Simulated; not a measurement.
Task: relaxations under a series of pressures of SrH3Pd, space group Pm-3m, with the program's Python interface. Give the script and its output. Settings (first run): PBE, PAW, the default cutoff (420 eV here), 7×7×7 k-points, Gaussian smearing of 0.05 eV.

Input file `srh3pd.vasp`:
```text
SrH3Pd
1.0
   3.82819304    0.00000000    0.00000000
   0.00000000    3.82819304    0.00000000
   0.00000000    0.00000000    3.82819304
Sr H Pd
1 3 1
Direct
   0.50000000    0.50000000    0.50000000
   0.50000000    0.00000000    0.00000000
   0.00000000    0.50000000    0.00000000
   0.00000000    0.00000000    0.50000000
   0.00000000    0.00000000    0.00000000
```

Script `run_compress.py`:
```python
'''Volume and enthalpy of SrH3Pd against pressure.'''

import dft as az
from ase.io import read
import numpy as np
import pandas as pd

def edges_and_angles(cell):
    cell = np.asarray(cell)
    a, b, c = np.linalg.norm(cell, axis=1)
    cosines = cell[1] @ cell[2] / (b * c), cell[0] @ cell[2] / (a * c), cell[0] @ cell[1] / (a * b)
    return (a, b, c, *np.degrees(np.arccos(cosines)))


def main() -> None:
    atoms = read('srh3pd.vasp', format='vasp')
    crystal = az.Crystal.from_ase(atoms)

    model = (
        crystal.calculation()
        .functional(az.Functional.PBE)
        .kpoints(7, 7, 7)
        .occupations(az.OccupationsMethod.GAUSSIAN, width=0.05)
    )

    # H = F + PV, with 1 GPa A^3 = 1/160.21766 eV
    rows = []
    for pressure in [0, 5, 10, 20]:
        done = model.relax(cell=True, pressure=pressure).run(threads=1)
        cell = done.lattice.cell_ang
        n_atoms = len(done.lattice.sites)
        volume = abs(np.linalg.det(cell)) / n_atoms
        enthalpy = done.report['free_energy_ev'] / n_atoms + pressure * volume / 160.21766
        rows.append((pressure, volume, enthalpy, *edges_and_angles(cell)))
        print(f'{pressure} GPa done: {volume:.4f} A^3/atom')

    table = pd.DataFrame(rows, columns=['P_GPa', 'V_A3_atom', 'H_eV_atom', 'a', 'b', 'c', 'alpha', 'beta', 'gamma'])
    print(table.round(4).to_string(index=False))
    p, v = np.array([row[0] for row in rows], float), np.array([row[1] for row in rows])
    print('mean bulk modulus between rows (GPa):', np.round(-np.diff(p) / np.diff(np.log(v)), 1))


if __name__ == '__main__':
    main()
```

Running `python run_compress.py` prints:
```text
DeckWarning: basis.ecutwfc = 420 eV, auto-derived from the records' recommended cutoffs: set by Sr (normal level)
0 GPa done: 11.3665 A^3/atom
5 GPa done: 10.7616 A^3/atom
10 GPa done: 10.2933 A^3/atom
20 GPa done: 9.5893 A^3/atom
 P_GPa  V_A3_atom  H_eV_atom      a      b      c  alpha  beta  gamma
     0    11.3665 -2113.4582 3.8447 3.8447 3.8447   90.0  90.0   90.0
     5    10.7616 -2113.1134 3.7753 3.7753 3.7753   90.0  90.0   90.0
    10    10.2933 -2112.7851 3.7197 3.7197 3.7197   90.0  90.0   90.0
    20     9.5893 -2112.1659 3.6329 3.6329 3.6329   90.0  90.0   90.0
mean bulk modulus between rows (GPa): [ 91.4 112.4 141.1]
```
(Warnings from the package without file and line.)

The volume falls from 11.37 Å³ an atom at 0 GPa to 9.59 at 20 GPa, by 15.6 %. Between 0 and 5 GPa, -V dP/dV is about 91 GPa, a mean over that step.

Total energies depend on the potentials; only differences at equal settings carry meaning. At a fixed pressure a relaxation lowers the enthalpy F + PV, while F alone can rise. The mesh is modest for a metal, so energies can be off by several to tens of meV an atom and pressures by half a GPa or more; differences at equal mesh fare better. This cell is a computed structure, which may not be the phase found in nature. Symmetry holds the cell in this phase, whether or not it is the stable one at each pressure. Run time: 35 s on 1 thread of Intel(R) Xeon(R) Platinum 8259CL CPU @ 2.50GHz (Skylake/Cascade Lake), on a shared host, peak memory 0.51 GiB.

(Lines on the test bed's own set-up are left out of the output.)
